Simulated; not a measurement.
The calculation used DFT PBE, scalar-relativistic, plane waves, PAW, and for the lanthanide a 4f-in-core norm-conserving potential. Cutoff 770 eV, Γ-centred meshes of about 0.25 Å⁻¹ or finer for metals and 0.3 Å⁻¹ for insulators (2π included), Gaussian smearing. No spin polarisation. Cell and atoms relax within the symmetry of the start, first on a coarse mesh.

One candidate of a structure search for RbErSe2 was built on the sites of a database cell of LiMnO2 (Pmmn), with a guessed size:

```yaml
crystal:
  lattice:
    - [4.01502, 0.00000, 0.00000]
    - [0.00000, 6.58455, 0.00000]
    - [0.00000, 0.00000, 8.15627]
  atoms:
    - { symbol: Rb, position: [0.50000, 0.50000, 0.38062] }
    - { symbol: Rb, position: [0.00000, 0.00000, 0.61938] }
    - { symbol: Er, position: [0.50000, 0.50000, 0.86279] }
    - { symbol: Er, position: [0.00000, 0.00000, 0.13721] }
    - { symbol: Se, position: [0.50000, 0.00000, 0.36214] }
    - { symbol: Se, position: [0.00000, 0.50000, 0.09934] }
    - { symbol: Se, position: [0.50000, 0.00000, 0.90066] }
    - { symbol: Se, position: [0.00000, 0.50000, 0.63786] }
```

Problem. Where does the relaxation end?

Solution. It goes from Pmmn at 27.0 Å³/atom to Pmmn at 30.7 Å³/atom. Conventional cell: a = 4.143 Å, b = 6.109 Å, c = 9.689 Å. Rb has 2 Se at 3.19 Å and 4 Se at 3.56–3.58 Å; Er is surrounded by 4 Se at 2.79–2.88 Å and 2 Se at 3.06 Å; Se on its first site has 2 Er at 2.79 Å, 2 Rb at 3.19 Å and 2 Rb at 3.56 Å; Se on its second site is surrounded by 2 Er at 2.88 Å, 2 Er at 3.06 Å and 2 Rb at 3.58 Å.

```yaml
crystal:
  lattice:
    - [4.14294, 0.00000, 0.00000]
    - [0.00000, 6.10865, 0.00000]
    - [0.00000, 0.00000, 9.68932]
  atoms:
    - { symbol: Rb, position: [0.50000, 0.50000, 0.39741] }
    - { symbol: Rb, position: [0.00000, 0.00000, 0.60259] }
    - { symbol: Er, position: [0.50000, 0.50000, 0.88918] }
    - { symbol: Er, position: [0.00000, 0.00000, 0.11083] }
    - { symbol: Se, position: [0.50000, 0.00000, 0.30323] }
    - { symbol: Se, position: [0.00000, 0.50000, 0.09566] }
    - { symbol: Se, position: [0.50000, 0.00000, 0.90434] }
    - { symbol: Se, position: [0.00000, 0.50000, 0.69677] }
```

Problem. Compare it with the best structure found for RbErSe2 at this level.

Solution. It lies 77 meV/atom above the lowest cell, into which a measured cell (COD) also relaxes. Space group R-3m (No. 166), trigonal, a = 4.206 Å, c = 23.940 Å. Rb has 6 Se at 3.44 Å; Er is surrounded by 6 Se at 2.88 Å; Se is surrounded by 3 Er at 2.88 Å and 3 Rb at 3.44 Å. Counting Se atoms around Er and Rb (those within 1.25 times the shortest such distance or 1.15 times the sum of covalent radii, 1.27 where that leaves under three; a plus sign parts nearer from farther groups), the guess's end has Rb 2+4, Er 6 and the lowest cell has Rb 6, Er 6. The lowest cell has 30.6 Å³/atom and a gap of 1.99 eV on its mesh, against a gap of 2.02 eV for the guess's end.

Kohn–Sham gaps at this level usually fall short of measured ones. The guess's end is held by its symmetry and can be a saddle point. Forms with larger cells weren't tried and may lie lower. Some types were kept out of the candidates beforehand, so the set may lack a known form.

The lanthanide is trivalent by construction, without f bands, f moments or other valences.

Run times: 5 of the runs behind this (PBE cell relaxation; inputs of 4 to 8 atoms) took 83 s to 12 min of wall time each (median 7.6 min), on one thread of Arm Neoverse V1. Launch command: `dft run input.yaml --threads 1 --pin off --max-ram 2816MiB --backend cpu --events-out ev --progress --plain --runs-dir out`. The hosts were shared, and the program was a development build.
